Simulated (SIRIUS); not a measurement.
# LuAs (Fm-3m) in SIRIUS: a series of runs

The runs below take LuAs through equation of state, with PBEsol.

Everything below comes from runs of SIRIUS 7.12.0. Logs are shortened: lines on timing, memory, paths and dates and some standing lists are left out, and cuts for length are marked. The log counts tension as positive stress, the text compression.

### Step 1. The crystal as given

It takes space group Fm-3m (No. 225, cubic). The conventional cell has a = 5.676 Å, b = 5.676 Å, c = 5.676 Å, α = 90.00°, β = 90.00°, γ = 90.00°. Lu (site symmetry m-3m) is surrounded by 6 As at 2.84 Å. As (site symmetry m-3m) is surrounded by 6 Lu at 2.84 Å.

The cell is a database's computed one.

### Step 2. Equation of state, PBEsol, 21.49 Å³/atom (volume scaled by 0.94)

Contents of sirius.json:

```json
{
  "control": {
    "processing_unit": "cpu",
    "std_evp_solver_name": "lapack",
    "gen_evp_solver_name": "lapack",
    "verbosity": 2,
    "print_forces": false,
    "ortho_rf": true,
    "use_second_variation": true,
    "rmt_max": 3.0,
    "num_bands_to_print": 24,
    "save_wf": true
  },
  "parameters": {
    "electronic_structure_method": "full_potential_lapwlo",
    "xc_functionals": ["XC_GGA_X_PBE_SOL", "XC_GGA_C_PBE_SOL"],
    "core_relativity": "dirac",
    "valence_relativity": "iora",
    "num_fv_states": 31,
    "smearing": "fermi_dirac",
    "smearing_width": 0.0018374661,
    "pw_cutoff": 20,
    "gk_cutoff": 3.51,
    "lmax_apw": 11,
    "lmax_rho": 8,
    "lmax_pot": 8,
    "num_mag_dims": 0,
    "auto_rmt": 0,
    "ngridk": [8, 8, 8],
    "shiftk": [0, 0, 0],
    "num_dft_iter": 80,
    "energy_tol": 1e-07,
    "density_tol": 1e-05,
    "use_symmetry": true
  },
  "settings": {"tol_ne": 1e-10},
  "iterative_solver": {"type": "exact"},
  "mixer": {"type": "anderson", "beta": 0.5, "max_history": 8},
  "unit_cell": {
    "lattice_vectors": [[0.0, 5.2539152713, 5.2539152713], [5.2539152713, 0.0, 5.2539152713], [5.2539152713, 5.2539152713, 0.0]],
    "atom_types": ["As", "Lu"],
    "atom_files": {"As": "As.json", "Lu": "Lu.json"},
    "atoms": {"As": [[0.0, 0.0, 0.0]], "Lu": [[0.5, 0.5, 0.5]]}
  }
}
```

Contents of As.json:

```json
{
  "name": "arsenic",
  "symbol": "As",
  "number": 33,
  "mass": 74.9216,
  "rmin": 1e-06,
  "rmt": 2.4,
  "nrmt": 800,
  "rinf": 15.07,
  "core": "1s2s2p",
  "valence": [
    {"basis": [{"enu": 0.06, "dme": 0, "n": 0, "auto": 0}, {"enu": 0.06, "dme": 1, "n": 0, "auto": 0}]},
    {"l": 0, "n": 1, "basis": [{"enu": 0.0386, "dme": 0, "n": 0, "auto": 0}]},
    {"l": 1, "n": 2, "basis": [{"enu": 0.16, "dme": 0, "n": 0, "auto": 0}]},
    {"l": 2, "n": 3, "basis": [{"enu": 0.16, "dme": 0, "n": 0, "auto": 0}]},
    {"l": 3, "n": 4, "basis": [{"enu": 0.16, "dme": 0, "n": 0, "auto": 0}]}
  ],
  "lo": [
    {
      "l": 0,
      "basis": [{"enu": 0.0386, "dme": 0, "n": 0, "auto": 0}, {"enu": 0.0386, "dme": 1, "n": 0, "auto": 0}]
    },
    {
      "l": 0,
      "basis": [{"enu": 0.0386, "dme": 1, "n": 0, "auto": 0}, {"enu": 0.0386, "dme": 2, "n": 0, "auto": 0}]
    },
    {
      "l": 0,
      "basis": [{"enu": -6.5908, "dme": 0, "n": 3, "auto": 1}, {"enu": -6.5908, "dme": 1, "n": 3, "auto": 1}]
    },
    {
      "l": 0,
      "basis": [{"enu": 0.0386, "dme": 0, "n": 0, "auto": 0}, {"enu": 2.1219, "dme": 0, "n": 0, "auto": 0}]
    },
    {"l": 1, "basis": [{"enu": 0.16, "dme": 0, "n": 0, "auto": 0}, {"enu": 0.16, "dme": 1, "n": 0, "auto": 0}]},
    {
      "l": 1,
      "basis": [{"enu": -4.5409, "dme": 0, "n": 3, "auto": 1}, {"enu": -4.5409, "dme": 1, "n": 3, "auto": 1}]
    },
    {
      "l": 1,
      "basis": [{"enu": -4.5409, "dme": 1, "n": 3, "auto": 1}, {"enu": 0.16, "dme": 0, "n": 0, "auto": 0}]
    },
    {"l": 1, "basis": [{"enu": 0.16, "dme": 0, "n": 0, "auto": 0}, {"enu": 3.3544, "dme": 0, "n": 0, "auto": 0}]},
    {"l": 2, "basis": [{"enu": 0.16, "dme": 0, "n": 0, "auto": 0}, {"enu": 0.16, "dme": 1, "n": 0, "auto": 0}]},
    {
      "l": 2,
      "basis": [{"enu": -1.1485, "dme": 0, "n": 3, "auto": 1}, {"enu": -1.1485, "dme": 1, "n": 3, "auto": 1}]
    },
    {
      "l": 2,
      "basis": [{"enu": -1.1485, "dme": 1, "n": 3, "auto": 1}, {"enu": 0.16, "dme": 0, "n": 0, "auto": 0}]
    },
    {"l": 2, "basis": [{"enu": 0.16, "dme": 0, "n": 0, "auto": 0}, {"enu": 3.7711, "dme": 0, "n": 0, "auto": 0}]},
    {"l": 3, "basis": [{"enu": 0.16, "dme": 0, "n": 0, "auto": 0}, {"enu": 0.16, "dme": 1, "n": 0, "auto": 0}]},
    {"l": 3, "basis": [{"enu": 0.16, "dme": 0, "n": 0, "auto": 0}, {"enu": 3.1808, "dme": 0, "n": 0, "auto": 0}]}
  ],
  "free_atom": [... radial grid and density of the free atom, the start of the SCF ...]
}
```

Contents of Lu.json:

```json
{
  "name": "lutetium",
  "symbol": "Lu",
  "number": 71,
  "mass": 174.9668,
  "rmin": 1e-06,
  "rmt": 2.65,
  "nrmt": 800,
  "rinf": 19.67,
  "core": "1s2s2p3s3p3d4s4p4d",
  "valence": [
    {"basis": [{"enu": 0.06, "dme": 0, "n": 0, "auto": 0}, {"enu": 0.06, "dme": 1, "n": 0, "auto": 0}]},
    {"l": 0, "n": 1, "basis": [{"enu": 0.1577, "dme": 0, "n": 0, "auto": 0}]},
    {"l": 1, "n": 2, "basis": [{"enu": 0.16, "dme": 0, "n": 0, "auto": 0}]},
    {"l": 2, "n": 3, "basis": [{"enu": 0.16, "dme": 0, "n": 0, "auto": 0}]},
    {"l": 3, "n": 4, "basis": [{"enu": 0.0621, "dme": 0, "n": 0, "auto": 0}]},
    {"l": 4, "n": 5, "basis": [{"enu": 0.16, "dme": 0, "n": 0, "auto": 0}]}
  ],
  "lo": [
    {
      "l": 0,
      "basis": [{"enu": 0.1577, "dme": 0, "n": 0, "auto": 0}, {"enu": 0.1577, "dme": 1, "n": 0, "auto": 0}]
    },
    {
      "l": 0,
      "basis": [{"enu": -2.007, "dme": 0, "n": 5, "auto": 1}, {"enu": -2.007, "dme": 1, "n": 5, "auto": 1}]
    },
    {
      "l": 0,
      "basis": [{"enu": -2.007, "dme": 1, "n": 5, "auto": 1}, {"enu": 0.1577, "dme": 0, "n": 0, "auto": 0}]
    },
    {
      "l": 0,
      "basis": [{"enu": 0.1577, "dme": 0, "n": 0, "auto": 0}, {"enu": 2.436, "dme": 0, "n": 0, "auto": 0}]
    },
    {"l": 1, "basis": [{"enu": 0.16, "dme": 0, "n": 0, "auto": 0}, {"enu": 0.16, "dme": 1, "n": 0, "auto": 0}]},
    {
      "l": 1,
      "basis": [{"enu": -0.9341, "dme": 0, "n": 5, "auto": 1}, {"enu": -0.9341, "dme": 1, "n": 5, "auto": 1}]
    },
    {
      "l": 1,
      "basis": [{"enu": -0.9341, "dme": 1, "n": 5, "auto": 1}, {"enu": 0.16, "dme": 0, "n": 0, "auto": 0}]
    },
    {"l": 1, "basis": [{"enu": 0.16, "dme": 0, "n": 0, "auto": 0}, {"enu": 2.7801, "dme": 0, "n": 0, "auto": 0}]},
    {"l": 2, "basis": [{"enu": 0.16, "dme": 0, "n": 0, "auto": 0}, {"enu": 0.16, "dme": 1, "n": 0, "auto": 0}]},
    {"l": 2, "basis": [{"enu": 0.16, "dme": 1, "n": 0, "auto": 0}, {"enu": 0.16, "dme": 2, "n": 0, "auto": 0}]},
    {"l": 2, "basis": [{"enu": 0.16, "dme": 0, "n": 0, "auto": 0}, {"enu": 2.3814, "dme": 0, "n": 0, "auto": 0}]},
    {
      "l": 3,
      "basis": [{"enu": 0.0621, "dme": 0, "n": 0, "auto": 0}, {"enu": 0.0621, "dme": 1, "n": 0, "auto": 0}]
    },
    {
      "l": 3,
      "basis": [{"enu": 0.0621, "dme": 1, "n": 0, "auto": 0}, {"enu": 0.0621, "dme": 2, "n": 0, "auto": 0}]
    },
    {
      "l": 3,
      "basis": [{"enu": 0.0621, "dme": 0, "n": 0, "auto": 0}, {"enu": 2.5398, "dme": 0, "n": 0, "auto": 0}]
    },
    {"l": 4, "basis": [{"enu": 0.16, "dme": 0, "n": 0, "auto": 0}, {"enu": 0.16, "dme": 1, "n": 0, "auto": 0}]},
    {"l": 4, "basis": [{"enu": 0.16, "dme": 0, "n": 0, "auto": 0}, {"enu": 2.8941, "dme": 0, "n": 0, "auto": 0}]}
  ],
  "free_atom": [... radial grid and density of the free atom, the start of the SCF ...]
}
```

Contents of sirius_start.json:

```json
{
  "control": {
    "processing_unit": "cpu",
    "std_evp_solver_name": "lapack",
    "gen_evp_solver_name": "lapack",
    "verbosity": 1,
    "print_forces": false,
    "ortho_rf": true,
    "use_second_variation": true,
    "rmt_max": 3.0,
    "num_bands_to_print": 24,
    "save_wf": false
  },
  "parameters": {
    "electronic_structure_method": "full_potential_lapwlo",
    "xc_functionals": ["XC_LDA_X", "XC_LDA_C_PW"],
    "core_relativity": "dirac",
    "valence_relativity": "iora",
    "num_fv_states": 31,
    "smearing": "fermi_dirac",
    "smearing_width": 0.0055123983,
    "pw_cutoff": 20,
    "gk_cutoff": 2.81,
    "lmax_apw": 11,
    "lmax_rho": 8,
    "lmax_pot": 8,
    "num_mag_dims": 0,
    "auto_rmt": 0,
    "ngridk": [3, 3, 3],
    "shiftk": [0, 0, 0],
    "num_dft_iter": 30,
    "energy_tol": 0.01,
    "density_tol": 0.05,
    "use_symmetry": true
  },
  "settings": {"tol_ne": 1e-10},
  "iterative_solver": {"type": "exact"},
  "mixer": {"type": "anderson", "beta": 0.5, "max_history": 8},
  "unit_cell": {
    "lattice_vectors": [[0.0, 5.2539152713, 5.2539152713], [5.2539152713, 0.0, 5.2539152713], [5.2539152713, 5.2539152713, 0.0]],
    "atom_types": ["As", "Lu"],
    "atom_files": {"As": "As.json", "Lu": "Lu.json"},
    "atoms": {"As": [[0.0, 0.0, 0.0]], "Lu": [[0.5, 0.5, 0.5]]}
  }
}
```

Potentials or basis: all-electron FP-LAPW, apw+lo standard.

Started as:

```console
$ OMP_NUM_THREADS=1 sirius.scf --input=sirius_start.json --output=start.json
$ OMP_NUM_THREADS=1 sirius.scf --input=sirius.json --output=output.json --task=1
```

Standard output:

```text
[info] SIRIUS version : 7.12.0
[info] number of MPI ranks           : 1
[info] MPI grid                      : 1 1
[info] maximum number of OMP threads : 1
[fft] FFT context for density and potential
[fft] =====================================
[fft]   plane wave cutoff                     : 20
[fft]   grid size                             : 50 50 50   total : 125000
[fft]   grid limits                           : -24 25   -24 25   -24 25
[fft]   number of G-vectors within the cutoff : 39189
[fft]   number of G-shells                    : 1043
[fft] FFT context for coarse grid
[fft] =====================================
[fft]   plane wave cutoff                     : 7.02
[fft]   grid size                             : 20 20 20   total : 8000
[fft]   grid limits                           : -9 10   -9 10   -9 10
[fft]   number of G-vectors within the cutoff : 1687
[fft]   number of G-shells                    : 67
[unit cell] lattice vectors
[unit cell]   a1 :       0.0000000000      5.2539152713      5.2539152713
[unit cell]   a2 :       5.2539152713      0.0000000000      5.2539152713
[unit cell]   a3 :       5.2539152713      5.2539152713      0.0000000000
[unit cell] reciprocal lattice vectors
[unit cell]   b1 :      -0.5979526679      0.5979526679      0.5979526679
[unit cell]   b2 :       0.5979526679     -0.5979526679      0.5979526679
[unit cell]   b3 :       0.5979526679      0.5979526679     -0.5979526679
[unit cell] unit cell volume :       290.05422099 [a.u.^3]
[unit cell] 1/sqrt(omega)    :         0.05871653
[unit cell] MT volume        :       135.85765071 (46.84%)
[unit cell] IT volume        :       154.19657028 (53.16%)
[unit cell] number of atom types : 2
[unit cell] type id : 0 symbol : As mt_radius :   2.400000 num_atoms : 1
[unit cell] type id : 1 symbol : Lu mt_radius :   2.650000 num_atoms : 1
[unit cell] total number of atoms : 2
[... 394 lines left out ...]
[diagonalize] ik:   25   -6.487171   -4.413007   -4.413007   -4.413007   -1.794454   -1.005295   -1.005229   -1.004510   -1.004475   -1.004442   -0.718640   -0.717154   -0.715685   -0.107810    0.075082    0.076005    0.076449    0.076822    0.076924    0.077152    0.077521    0.130365    0.161467    0.189362
[diagonalize] ik:   26   -6.487171   -4.413007   -4.413007   -4.413007   -1.794462   -1.005322   -1.005241   -1.004493   -1.004493   -1.004452   -0.718432   -0.717427   -0.715241   -0.106040    0.075043    0.076206    0.076532    0.076708    0.077036    0.077111    0.077608    0.118209    0.161704    0.186321
[diagonalize] ik:   27   -6.487171   -4.413007   -4.413007   -4.413007   -1.794446   -1.005256   -1.005213   -1.004528   -1.004455   -1.004436   -0.718989   -0.716684   -0.716200   -0.112893    0.075175    0.075473    0.076432    0.076820    0.076917    0.077205    0.077215    0.143421    0.187177    0.190962
[diagonalize] ik:   28   -6.487170   -4.413007   -4.413007   -4.413007   -1.794445   -1.005300   -1.005202   -1.004489   -1.004489   -1.004428   -0.717831   -0.717831   -0.716188   -0.107047    0.075180    0.076120    0.076120    0.076833    0.076833    0.077205    0.077683    0.157667    0.157667    0.160188
[generate_core_charge_density] atom class : 0
[generate_core_charge_density]   n,l,k : 1 0 1  energy :        -429.74174297
[generate_core_charge_density]   n,l,k : 2 0 1  energy :         -54.08721591
[generate_core_charge_density]   n,l,k : 2 1 1  energy :         -48.28587117
[generate_core_charge_density]   n,l,k : 2 1 2  energy :         -46.94359163
[generate_core_charge_density] atom class : 1
[generate_core_charge_density]   n,l,k : 1 0 1  energy :       -2320.00958739
[generate_core_charge_density]   n,l,k : 2 0 1  energy :        -394.35590135
[generate_core_charge_density]   n,l,k : 2 1 1  energy :        -376.38406029
[generate_core_charge_density]   n,l,k : 2 1 2  energy :        -335.33446157
[generate_core_charge_density]   n,l,k : 3 0 1  energy :         -89.04238327
[generate_core_charge_density]   n,l,k : 3 1 1  energy :         -81.09602613
[... 33 lines left out ...]
[find] valence_eval_sum               :     -54.97151582
[find] core_eval_sum                  :  -10157.42381941
[find] kinetic energy                 :   18557.31879252
[find] enuc                           :  -20878.71303463
[find] <rho|V^{XC}>                   :    -500.17925200
[find] <rho|E^{XC}>                   :    -380.13507449
[find] <mag|B^{XC}>                   :       0.00000000
[find] <rho|V^{H}>                    :  -28269.53487575
[find] smearing (-TS)                 :      -0.00008720
[find] SCF correction                 :       0.00007369
[find] Total energy                   :  -16836.29668079 (Ha),  -33672.59336157 (Ry)
[find] Free energy (E-TS)             :  -16836.29676799 (Ha),  -33672.59353597 (Ry)
[find] band gap (eV)                  :       0.00000000
[find] Efermi                         :       0.26881732
[find] iteration : 8, RMS (target) : 2.2387e-06 (1.0000e-05) , energy difference (target) : 7.6339e-08 (1.0000e-07)
[find] converged after 9 SCF iterations!
[find] Charges and magnetic moments
[find] --------------------------------------------------------------------------------
[find] atom      charge    core leakage
[find] --------------------------------------------------------------------------------
[find]    0   31.734038    0.000000e+00
[find]    1   69.059328    1.957784e-06
[find] total core leakage    : 1.95778413e-06
[find] interstitial charge   : 3.206628
[find] total charge          : 103.999994
[find] Energy
[find] --------------------------------------------------------------------------------
[find] valence_eval_sum               :     -54.97151582
[find] core_eval_sum                  :  -10157.42381941
[find] kinetic energy                 :   18557.31879252
[find] enuc                           :  -20878.71303463
[find] <rho|V^{XC}>                   :    -500.17925200
[find] <rho|E^{XC}>                   :    -380.13507449
[find] <mag|B^{XC}>                   :       0.00000000
[find] <rho|V^{H}>                    :  -28269.53487575
[find] smearing (-TS)                 :      -0.00008720
[find] SCF correction                 :       0.00007369
[find] Total energy                   :  -16836.29668079 (Ha),  -33672.59336157 (Ry)
[find] Free energy (E-TS)             :  -16836.29676799 (Ha),  -33672.59353597 (Ry)
[find] band gap (eV)                  :       0.00000000
[find] Efermi                         :       0.26881732
```

Wall time 70 s (1 thread of Arm Neoverse V2, shared host); peak memory 0.48 GiB.

What came out:

```yaml
Free_energy: -458138.9743 eV
Band_gap_on_the_k_mesh: none (metal or under the smearing width)
All_electrons_inside_the_program's_atomic_spheres: Lu 69.06; As 31.73 (radii As 2.4, Lu 2.65 bohr)
```

### Step 3. Equation of state, PBEsol, 21.95 Å³/atom (volume scaled by 0.96)

Edit sirius.json of step 2 so:

```diff
@@ -39,3 +39,3 @@
   "unit_cell": {
-    "lattice_vectors": [[0.0, 5.2539152713, 5.2539152713], [5.2539152713, 0.0, 5.2539152713], [5.2539152713, 5.2539152713, 0.0]],
+    "lattice_vectors": [[0.0, 5.2909158938, 5.2909158938], [5.2909158938, 0.0, 5.2909158938], [5.2909158938, 5.2909158938, 0.0]],
     "atom_types": ["As", "Lu"],
```

As.json is that of step 2.

Lu.json is that of step 2.

Edit sirius_start.json of step 2 so:

```diff
@@ -39,3 +39,3 @@
   "unit_cell": {
-    "lattice_vectors": [[0.0, 5.2539152713, 5.2539152713], [5.2539152713, 0.0, 5.2539152713], [5.2539152713, 5.2539152713, 0.0]],
+    "lattice_vectors": [[0.0, 5.2909158938, 5.2909158938], [5.2909158938, 0.0, 5.2909158938], [5.2909158938, 5.2909158938, 0.0]],
     "atom_types": ["As", "Lu"],
```

Potentials or basis: all-electron FP-LAPW, apw+lo standard.

Started as:

```console
$ OMP_NUM_THREADS=1 sirius.scf --input=sirius_start.json --output=start.json
$ OMP_NUM_THREADS=1 sirius.scf --input=sirius.json --output=output.json --task=1
```

Wall time 70 s (1 thread of Arm Neoverse V2, shared host); peak memory 0.48 GiB.

It converged, with:

| Quantity | Value |
| --- | --- |
| Free energy | -458138.9827 eV |
| Band gap on the k mesh | none (metal or under the smearing width) |
| All electrons inside the program's atomic spheres | Lu 69.03; As 31.71 (radii As 2.4, Lu 2.65 bohr) |

[end of part 1 of 3]
